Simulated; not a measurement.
Runs of the program on LuAs. It takes space group Fm-3m (No. 225, cubic). The conventional cell has a = 5.676 Å, b = 5.676 Å, c = 5.676 Å, α = 90.00°, β = 90.00°, γ = 90.00°. Around Lu (site symmetry m-3m) lie 6 As at 2.84 Å. Around As (site symmetry m-3m) lie 6 Lu at 2.84 Å. The cell is a database's computed one.

```csv
task,level,cell,cutoff (eV),pressure (GPa),relaxed volume (Å³/atom)
relaxation of cell and atoms,revPBE+D4,relaxed,-,0.0,(a)
relaxation of cell and atoms,BLYP+D3(BJ),relaxed,-,0.0,22.14
relaxation of cell and atoms,revPBE+D3(BJ),relaxed,-,0.0,21.98
band structure,PBEsol,as given,244,-2.8,-
```

Alike in all rows: potentials or basis all-electron LAPW, scalar-relativistic; no spin polarisation; k mesh 8 × 8 × 8; smearing fermi-dirac 0.05 eV; basis error allowed 0.001 eV/atom.

Fill in the values left out.

(a) 22.51.

The runs don't all hold the same shells in valence.

Runs at the PBE level aren't shown here.

Run times: 4 timed runs behind this (inputs of 2 atoms) took 15 to 30 s of wall time each, on one thread of Arm Neoverse V2 or Intel Xeon Platinum 8488C (Sapphire Rapids). The hosts were shared, so the times are rough. The program was a development build.
